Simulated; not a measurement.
An input (plane waves, PAW) for EuAl2Si2 that has something wrong with it:

```yaml
crystal:
  lattice:
    - [4.199591044533, 2.886751855259e-11, 0.0]
    - [-2.099795522292, 3.636952530057, 0.0]
    - [0.0, 0.0, 7.2213153963]
  atoms:
    - { symbol: Eu, position: [0.0, 0.0, 0.0], spin: 7.0 }
    - { symbol: Al, position: [0.3333333333333, 0.6666666666667, 0.6301512074] }
    - { symbol: Al, position: [0.6666666666667, 0.3333333333333, 0.3698487926] }
    - { symbol: Si, position: [0.3333333333333, 0.6666666666667, 0.2703848984] }
    - { symbol: Si, position: [0.6666666666667, 0.3333333333333, 0.7296151016] }
basis:
  ecutwfc: 420
  ecutrho_ratio: 4
kpoints:
  mp_grid: { grid: [8, 8, 4] }
hamiltonian:
  xc: pbe
  hubbard: { sites: [{ species: Eu, l: f, u_eff: 20.0 }] }
scf:
  occupations: { method: gaussian, width: 0.05 }
  max_iter: 60
output:
  forces: true
  stress: true
magnetization:
  spin_polarized: true
```

Launched as:
```sh
dft run input.yaml --threads 4 --pin off --max-ram 7168MiB --backend cpu --events-out ev --progress --plain --runs-dir out
```

**Question.** What is wrong with it?

**Answer.** An enormous U. Against the sound input: hamiltonian.hubbard: {"sites": [{"species": "Eu", "l": "f", "u_eff": 6.0}]} → {"sites": [{"species": "Eu", "l": "f", "u_eff": 20.0}]} (the cap on iterations is only a precaution).

What the program printed:

```
SCF iter   1: F=—  HF=-11112.312154 eV  |F-HF|=—  |Δ(HF+E_count)|=         —  Δρ=4.83e-2 (↑4.83e-2 ↓2.57e-2)  dr2=3.79e0  dr2_m=6.63e-1  M=7.036 μB ∫|m|=7.167 μB
SCF iter   2: F=—  HF=-11113.169409 eV  |F-HF|=—  |Δ(HF+E_count)|=   8.57e-1  Δρ=2.93e-2 (↑2.93e-2 ↓1.80e-2)  dr2=1.70e0  dr2_m=2.60e-1  M=7.045 μB ∫|m|=7.181 μB
SCF iter   3: F=—  HF=-11114.279237 eV  |F-HF|=—  |Δ(HF+E_count)|=    1.11e0  Δρ=8.51e-3 (↑8.51e-3 ↓6.66e-3)  dr2=2.85e-1  dr2_m=1.55e-2  M=7.052 μB ∫|m|=7.212 μB
SCF iter   4: F=—  HF=-11114.327074 eV  |F-HF|=—  |Δ(HF+E_count)|=   4.78e-2  Δρ=1.81e-3 (↑1.81e-3 ↓1.81e-3)  dr2=1.94e-2  dr2_m=5.58e-4  M=7.054 μB ∫|m|=7.232 μB
SCF iter   5: F=—  HF=-11114.341759 eV  |F-HF|=—  |Δ(HF+E_count)|=   1.47e-2  Δρ=6.68e-4 (↑6.68e-4 ↓4.45e-4)  dr2=1.98e-3  dr2_m=5.72e-5  M=7.052 μB ∫|m|=7.238 μB
SCF iter   6: F=—  HF=-11114.342491 eV  |F-HF|=—  |Δ(HF+E_count)|=   7.32e-4  Δρ=1.70e-4 (↑1.63e-4 ↓1.70e-4)  dr2=2.15e-4  dr2_m=6.20e-7  M=7.052 μB ∫|m|=7.241 μB
SCF iter   7: F=—  HF=-11114.342619 eV  |F-HF|=—  |Δ(HF+E_count)|=   1.28e-4  Δρ=7.88e-5 (↑7.88e-5 ↓6.12e-5)  dr2=5.07e-5  dr2_m=4.09e-7  M=7.053 μB ∫|m|=7.243 μB
SCF iter   8: F=—  HF=-11108.810465 eV  |F-HF|=—  |Δ(HF+E_count)|=         —  Δρ=8.28e-2 (↑8.28e-2 ↓4.15e-3)  dr2=9.20e0  dr2_m=1.73e0  M=6.211 μB ∫|m|=6.308 μB
...
SCF iter   3: F=—  HF=-11114.342672 eV  |F-HF|=—  |Δ(HF+E_count)|=   1.91e-5  Δρ=6.17e-5 (↑6.17e-5 ↓5.66e-5)  dr2=1.52e-4  dr2_m=4.48e-8  M=7.052 μB ∫|m|=7.242 μB
SCF iter   4: F=—  HF=-11114.342646 eV  |F-HF|=—  |Δ(HF+E_count)|=   2.61e-5  Δρ=2.93e-5 (↑2.93e-5 ↓1.45e-5)  dr2=7.56e-6  dr2_m=1.59e-7  M=7.052 μB ∫|m|=7.243 μB
SCF iter   5: F=—  HF=-11114.342644 eV  |F-HF|=—  |Δ(HF+E_count)|=   1.90e-6  Δρ=1.07e-5 (↑9.99e-6 ↓1.07e-5)  dr2=1.04e-6  dr2_m=3.71e-9  M=7.052 μB ∫|m|=7.243 μB
SCF iter   6: F=-11114.342644 eV  HF=-11114.342644 eV  |F-HF|=1.71e-8  |Δ(HF+E_count)|=   2.06e-7  Δρ=2.28e-6 (↑2.26e-6 ↓2.28e-6)  dr2=4.47e-8  dr2_m=3.55e-10  M=7.052 μB ∫|m|=7.243 μB
```

```
SCF 1 converged in 6 iterations: F = -11114.342644 eV  dr2 = 4.47e-8
SCF converged after 19 iterations (13 of them in the search for the orbital order of the open f shells)
Magnetization: 7.0525 μB (19.0262 up, 11.9738 down)
Absolute magnetization: 7.2430 μB (∫|ρ↑−ρ↓|, with the PAW one-centre terms)
Per-site moments (μB) at R_I (Å): [(6.93384, 1.28414), (-0.00809, 1.04312), (-0.00809, 1.04312), (-0.02347, 1.04312), (-0.02347, 1.04312)]
Free energy (F): -11114.342644 eV
E sigma→0 (E₀):  -11114.341793 eV
Entropy (-TS):   -0.001702 eV (-0.340 meV/atom)
Fermi energy:    7.795015 eV
--- Forces (eV/Å), atoms counted from 1 ---
  atom   1  Eu     0.00000000     0.00000000     0.00000000
  atom   2  Al     0.00000000     0.00000000    -0.03010476
  atom   3  Al     0.00000000     0.00000000     0.03010476
  atom   4  Si     0.00000000     0.00000000     0.10740278
  atom   5  Si     0.00000000     0.00000000    -0.10740278
--- Stress (GPa, compression-positive) ---
        0.666537       0.000000       0.000000
        0.000000       0.666537       0.000000
        0.000000       0.000000       1.312415
  P = ⅓ Tr σ = 0.8818 GPa (8.818 kbar)
```

The run converged all the same, so nothing but a comparison shows the fault. Cost: 18 s on 4 threads of Arm Neoverse V2 (shared host), peak memory 0.56 GiB. The run before the change (PBE+U (U_eff = 6 eV on Eu 4f), 420 eV, 8×8×4 mesh) gave:

| run | P (GPa) | gap on the mesh (eV) | cell moment (μB) | largest force component (eV/Å) |
| --- | --- | --- | --- | --- |
| sound | 0.0 | metal | 7.02 | 0.008 |
| spoiled | 0.9 | metal | 7.05 | 0.107 |

The two runs also differ in their start: the sound one had the moments 7.57, 0.00, 0.00, 0.00, 0.00 μB typed, and went on from the state of an earlier run.

The chain of runs began from a measured cell (COD), expanded in volume.

Of that run: The run wasn't fully tested for a lower electronic state. No antiparallel order was tried.
